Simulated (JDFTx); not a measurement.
# CrB2 (P6/mmm) in JDFTx: reference runs

Reference runs on CrB2: the cell as given.

Program: JDFTx 1.7.0 (patched build). These are calculated values, not measurements. Logs are shortened: lines on timing, memory, paths and dates and some standing lists are left out, and cuts for length are marked. The log counts tension as positive stress, the text compression.

### Step 1. The crystal as given

It takes space group P6/mmm (No. 191, hexagonal). The conventional cell has a = 2.970 Å, b = 2.970 Å, c = 3.070 Å, α = 90.00°, β = 90.00°, γ = 120.00°. Around Cr (site symmetry 6/mmm) lie 12 B at 2.30 Å. B (site symmetry -6m2) is surrounded by 3 B at 1.71 Å.

### Step 2. Single point, PBEsol, collinear spin, ferromagnetic start

Contents of CrB2.in:

```
lattice \
    5.6124865901    -2.8062432951     0.0000000000 \
    0.0000000000     4.8605559654     0.0000000000 \
    0.0000000000     0.0000000000     5.8014592026
coords-type Lattice
ion Cr     0.0000000000     0.0000000000     0.0000000000 1
ion B      0.6666666667     0.3333333333     0.5000000000 1
ion B      0.3333333333     0.6666666667     0.5000000000 1

ion-species pseudo/Cr.upf
ion-species pseudo/B.upf
elec-cutoff 47 376
elec-ex-corr gga-PBEsol
kpoint-folding 10 10 9
elec-smearing Fermi 0.0018374661
elec-n-bands 18
spintype z-spin
initial-magnetic-moments Cr 3
elec-initial-magnetization 3 no
electronic-SCF nIterations 100 energyDiffThreshold 1e-09
electronic-minimize nIterations 30 energyDiffThreshold 1e-7
converge-empty-states yes
forces-output-coords Cartesian

dump-name run.$VAR
dump End Ecomponents EigStats BandEigs Kpoints Forces Stress ElecDensity Dtot
```

Potentials or basis: PseudoDojo-SR-PBEsol-0.4.1-standard with smoothed tails.

The run is started by

```sh
jdftx -c 1 -i CrB2.in -o CrB2.out
```

Log:

```text
*************** JDFTx 1.7.0 (patched build) ***************

Input parsed successfully to the following command list (including defaults):
[... the input with its defaults ...]

---------- Setting up symmetries ----------

Found 24 point-group symmetries of the bravais lattice
Found 24 space-group symmetries with basis
Applied RMS atom displacement 2.64575e-10 bohrs to make symmetries exact.

---------- Initializing the Grid ----------
R =
[      5.61249     -2.80624            0  ]
[            0      4.86056            0  ]
[            0            0      5.80146  ]
unit cell volume = 158.263
G =
[     1.1195   0.646344         -0  ]
[          0    1.29269          0  ]
[          0         -0    1.08304  ]
Minimum fftbox size, Smin = [  52  52  52  ]
Chosen fftbox size, S = [  54  54  54  ]

---------- Initializing tighter grid for wavefunction operations ----------
R =
[      5.61249     -2.80624            0  ]
[            0      4.86056            0  ]
[            0            0      5.80146  ]
unit cell volume = 158.263
G =
[     1.1195   0.646344         -0  ]
[          0    1.29269          0  ]
[          0         -0    1.08304  ]
Minimum fftbox size, Smin = [  36  36  36  ]
Chosen fftbox size, S = [  36  36  36  ]

---------- Exchange Correlation functional ----------
Initalized PBEsol GGA exchange.
Initalized PBEsol GGA correlation.

---------- Setting up pseudopotentials ----------
Width of ionic core gaussian charges (only for fluid interactions / plotting) set to 0

Reading pseudopotential file 'pseudo/Cr.upf':
  'Cr' pseudopotential, 'PBESOL' functional
  Generated using ONCVPSP code by D. R. Hamann
  14 valence electrons, 4 orbitals, 6 projectors, 1001 radial grid points, with lMax = 2
    3S    l: 0   occupation:  2.0   eigenvalue: -2.711048
    3P    l: 1   occupation:  6.0   eigenvalue: -1.666113
    3D    l: 2   occupation:  5.0   eigenvalue: -0.107633
    4S    l: 0   occupation:  1.0   eigenvalue: -0.147586
  Core radius for overlap checks: 1.64 bohrs.

Reading pseudopotential file 'pseudo/B.upf':
  'B' pseudopotential, 'PBESOL' functional
  Generated using ONCVPSP code by D. R. Hamann
  3 valence electrons, 2 orbitals, 4 projectors, 1001 radial grid points, with lMax = 1
    2S    l: 0   occupation:  2.0   eigenvalue: -0.344017
    2P    l: 1   occupation:  1.0   eigenvalue: -0.130657
  Core radius for overlap checks: 1.18 bohrs.

Initialized 2 species with 3 total atoms.

Folded 1 k-points by 10x10x9 to 900 k-points.

---------- Setting up k-points, bands, fillings ----------
Reduced to 70 k-points under symmetry.
Computing the number of bands and number of electrons
Calculating initial fillings.
nElectrons:  20.000000   nBands: 18   nStates: 140

----- Setting up reduced wavefunction bases (one per k-point) -----
average nbasis = 2435.406 , ideal nbasis = 2435.675

---------- Setting up ewald sum ----------
Optimum gaussian width for ewald sums = 1.796867 bohr.
Real space sum over 1089 unit cells with max indices [  5  5  4  ]
Reciprocal space sum over 2197 terms with max indices [  6  6  6  ]

---------- Allocating electronic variables ----------
Initializing wave functions:  linear combination of atomic orbitals
Cr (M=3) pseudo-atom majority spin occupations:   s ( 1 1 )  p ( 3 )  d ( 3.5 )
Cr (M=3) pseudo-atom minority spin occupations:   s ( 1 1 )  p ( 3 )  d ( 0.5 )
B pseudo-atom occupations:   s ( 2 )  p ( 1 )
	FillingsUpdate:  mu: +0.415774666  nElectrons: 20.000000  magneticMoment: [ Abs: 1.31786  Tot: +1.23344 ]
LCAOMinimize: Iter:   0  F: -91.2236298683856432  |grad|_K:  1.197e-02  alpha:  1.000e+00
	FillingsUpdate:  mu: +0.642756522  nElectrons: 20.000000  magneticMoment: [ Abs: 2.11865  Tot: +1.90271 ]
LCAOMinimize: Iter:   1  F: -92.0436428029399138  |grad|_K:  8.200e-04  alpha:  2.626e-01  linmin:  2.229e-01  cgtest: -9.976e-01
LCAOMinimize: 	Bad step direction: g.d > 0.
[... 21 lines of inner loops ...]
LCAOMinimize: Iter:  10  F: -92.0486924282996455  |grad|_K:  3.083e-06  alpha:  6.703e-01  linmin:  3.349e-04  cgtest: -3.807e-03
	FillingsUpdate:  mu: +0.615888814  nElectrons: 20.000000  magneticMoment: [ Abs: 1.48968  Tot: +1.39170 ]
LCAOMinimize: Iter:  11  F: -92.0486925381039214  |grad|_K:  2.007e-06  alpha:  4.580e-01  linmin:  9.324e-06  cgtest:  4.756e-03
LCAOMinimize: Converged (|Delta F|<1.000000e-06 for 2 iters).

-------- Electronic minimization -----------
Will mix electronic density at each iteration.
	FillingsUpdate:  mu: +0.615888814  nElectrons: 20.000000  magneticMoment: [ Abs: 1.48968  Tot: +1.39170 ]
	FillingsUpdate:  mu: +0.612257414  nElectrons: 20.000000  magneticMoment: [ Abs: 1.48968  Tot: +1.39170 ]
SCF: Cycle:  0   F: -92.101639073868739   dF: -5.295e-02   |Residual|: 4.068e-02   |deigs|: 5.095e-02
	FillingsUpdate:  mu: +0.604691679  nElectrons: 20.000000  magneticMoment: [ Abs: 1.44603  Tot: +1.34009 ]
SCF: Cycle:  1   F: -92.102665400670020   dF: -1.026e-03   |Residual|: 2.761e-02   |deigs|: 1.253e-02
	FillingsUpdate:  mu: +0.608652532  nElectrons: 20.000000  magneticMoment: [ Abs: 1.44646  Tot: +1.33104 ]
SCF: Cycle:  2   F: -92.103182072546176   dF: -5.167e-04   |Residual|: 1.549e-02   |deigs|: 5.864e-03
	FillingsUpdate:  mu: +0.606194459  nElectrons: 20.000000  magneticMoment: [ Abs: 1.43199  Tot: +1.31719 ]
SCF: Cycle:  3   F: -92.103364522447933   dF: -1.824e-04   |Residual|: 2.030e-03   |deigs|: 2.521e-03
	FillingsUpdate:  mu: +0.606277648  nElectrons: 20.000000  magneticMoment: [ Abs: 1.43542  Tot: +1.32283 ]
SCF: Cycle:  4   F: -92.103367143718955   dF: -2.621e-06   |Residual|: 9.990e-04   |deigs|: 3.323e-04
	FillingsUpdate:  mu: +0.606265558  nElectrons: 20.000000  magneticMoment: [ Abs: 1.43830  Tot: +1.32580 ]
SCF: Cycle:  5   F: -92.103367408938482   dF: -2.652e-07   |Residual|: 5.981e-04   |deigs|: 1.805e-04
	FillingsUpdate:  mu: +0.606266253  nElectrons: 20.000000  magneticMoment: [ Abs: 1.44200  Tot: +1.32871 ]
SCF: Cycle:  6   F: -92.103367593132987   dF: -1.842e-07   |Residual|: 2.163e-04   |deigs|: 2.761e-04
	FillingsUpdate:  mu: +0.606275564  nElectrons: 20.000000  magneticMoment: [ Abs: 1.44362  Tot: +1.32965 ]
SCF: Cycle:  7   F: -92.103367632245707   dF: -3.911e-08   |Residual|: 8.376e-05   |deigs|: 1.687e-04
	FillingsUpdate:  mu: +0.606279516  nElectrons: 20.000000  magneticMoment: [ Abs: 1.44432  Tot: +1.33019 ]
SCF: Cycle:  8   F: -92.103367643167019   dF: -1.092e-08   |Residual|: 2.398e-05   |deigs|: 2.183e-04
	FillingsUpdate:  mu: +0.606278308  nElectrons: 20.000000  magneticMoment: [ Abs: 1.44452  Tot: +1.33034 ]
SCF: Cycle:  9   F: -92.103367645790883   dF: -2.624e-09   |Residual|: 8.375e-06   |deigs|: 1.872e-04
	FillingsUpdate:  mu: +0.606277341  nElectrons: 20.000000  magneticMoment: [ Abs: 1.44459  Tot: +1.33040 ]
SCF: Cycle: 10   F: -92.103367646764511   dF: -9.736e-10   |Residual|: 3.138e-06   |deigs|: 1.847e-04
	FillingsUpdate:  mu: +0.606276860  nElectrons: 20.000000  magneticMoment: [ Abs: 1.44463  Tot: +1.33042 ]
SCF: Cycle: 11   F: -92.103367646978285   dF: -2.138e-10   |Residual|: 1.001e-06   |deigs|: 1.086e-04
SCF: Converged (|Delta E|<1.000000e-09 for 2 iters).

Setting wave functions to eigenvectors of Hamiltonian
Converging empty states (this may take a while):
EmptyStates: None of the convergence criteria satisfied.
|deigs|: 1.003e-03

# Stress tensor in Cartesian coordinates [Eh/a0^3]:
[  0.000265027            0            0  ]
[            0  0.000265027            0  ]
[            0            0  0.000446128  ]

# Ionic positions in lattice coordinates:
ion Cr   0.000000000000000   0.000000000000000   0.000000000000000 1
ion B   0.666666666666667   0.333333333333333   0.500000000000000 1
ion B   0.333333333333333   0.666666666666667   0.500000000000000 1

# Forces in Cartesian coordinates:
force Cr   0.000000000000000   0.000000000000000   0.000000000000000 1
force B   0.000000000000000  -0.000000000000000   0.000000000000000 1
force B   0.000000000000000  -0.000000000000000   0.000000000000000 1

# Energy components:
   Eewald =      -68.1829919918765768
       EH =       22.3654683745651575
     Eloc =      -69.6920950765262432
      Enl =       -6.5270099552512670
      Exc =      -15.6047202870022872
 Exc_core =        2.7125532419523295
       KE =       42.8260173749108759
-------------------------------------
     Etot =      -92.1027783192280225
       TS =        0.0005893277502667
-------------------------------------
        F =      -92.1033676469782847

IonicMinimize: Iter:   0  F: -92.103367646978285  |grad|_K:       -nan
IonicMinimize: None of the convergence criteria satisfied after 0 iterations.

#--- Lowdin population analysis ---
# oxidation-state Cr +0.679
# magnetic-moments Cr +1.405
# oxidation-state B -0.323 -0.323
# magnetic-moments B -0.037 -0.037

Dumping 'run.eigStats' ...
	eMin: -2.056414 at state 0 ( [ +0.000000 +0.000000 +0.000000 ] spin 1 )
	HOMO: +0.605849 at state 84 ( [ +0.000000 +0.200000 +0.444444 ] spin -1 )
	mu  : +0.606277
	LUMO: +0.606320 at state 47 ( [ +0.100000 +0.400000 +0.222222 ] spin 1 )
	eMax: +1.209545 at state 129 ( [ +0.200000 +0.300000 +0.444444 ] spin -1 )
	HOMO-LUMO gap: +0.000471
	Optical gap  : +0.007482 at state 9 ( [ +0.000000 +0.100000 +0.444444 ] spin 1 )
WARNING: the last solve of the electrons (or of bands or displaced states from it) ended unconverged.
Done!
```

Run time: 3.8 min. Hardware: 1 thread of Intel Xeon Platinum 8488C (Sapphire Rapids), shared host; peak memory 0.33 GiB.

Results:

* Free energy: -2506.2603 eV
* Pressure: -9.6 GPa
* Band gap on the k mesh: none (metal or under the smearing width)
* Net moment: 1.33 μB per cell
* Absolute moment: 1.44 μB per cell
* Site moments: Cr +1.41; B -0.04 μB
* Loewdin charges: Cr +0.68; B -0.32 e

Stress tensor (GPa, compression positive):
```
 -7.80   0.00   0.00
  0.00  -7.80   0.00
  0.00   0.00 -13.13
```

Levels at points of the mesh, in eV from the Fermi level:
Spin up:
```
           k point  band 9  band 10  band 11  band 12  band 13  band 14
(0.00, 0.00, 0.00)   -2.81    -0.54    -0.54     2.08     2.08     5.22
(0.00, 0.50, 0.00)   -3.85    -0.91    -0.09     0.41     3.38     5.67
```
Spin down:
```
           k point  band 6  band 7  band 8  band 9  band 10  band 11  band 12  band 13
(0.00, 0.00, 0.00)   -3.38   -3.38   -2.78   -2.48     0.53     0.53     2.86     2.86
(0.00, 0.50, 0.00)  -10.29   -4.06   -3.65   -2.80     0.11     1.29     2.04     3.38
```

Caveat: the empty levels aren't tightly converged; a cell with one magnetic atom can't hold antiferromagnetic order, which such compounds often take.
